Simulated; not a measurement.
Crystal: TaRu.

```xyz
2
Lattice="3.0530 0.0000 0.0000 0.0000 3.0530 0.0000 0.0000 0.0000 3.3890" Properties=species:S:1:pos:R:3 pbc="T T T"
Ta    1.5265    1.5265    1.6945
Ru    0.0000    0.0000    0.0000
```

```yaml
Program: an electronic-structure code
Task: relaxation of cell and atoms
Functional: HSEsol
Potentials_or_basis: built-in PAW
Cutoff: "420 eV (not typed: the program's choice for these potentials)"
k_mesh: 5 × 5 × 4
Occupations: fermi-dirac, width 0.05 eV
Spin: no spin polarisation
```

At the start: volume 15.79 Å³/atom.

**Question.** Where does the relaxation end?

**Answer.** It ends after 5 steps and the volume is 15.34 Å³/atom (-2.9 %); space group P4/mmm (No. 123, to 0.05 Å).

The path:
```
step  energy change (eV)  largest force (eV/Å)  volume (Å³)
   1              0.0000                0.0000        31.59
   2             -0.0268                0.0000        30.74
   3             -0.0282                0.0000        30.66
   4             -0.0283                0.0000        30.68
   5             -0.0279                0.0000        30.68
```

Final structure:
```
Ta Ru
1.0
     3.00999    0.00000    0.00000
     0.00000    3.00999    0.00000
     0.00000    0.00000    3.38592
Ta Ru
1 1
Direct
  0.50000 0.50000 0.50000
  0.00000 0.00000 0.00000
```

Caveat: the k mesh is coarse (spacing up to 0.46 Å⁻¹), so the values aren't converged, least of all with exact exchange; the plane-wave basis is chosen anew once the cell has moved, so the energies of steps on either side of that aren't comparable; the PAW data sets come from PBE, with cores solved anew for the run's functional, which leaves a small shift of forces and pressure.

The HSEsol cell relaxation behind this (2 atoms in its input) needed 42 s (wall time) on one NVIDIA H100 GPU, with 2 threads of AMD EPYC 7R13 (Zen 3). The host was shared with other jobs. The program was a development build.
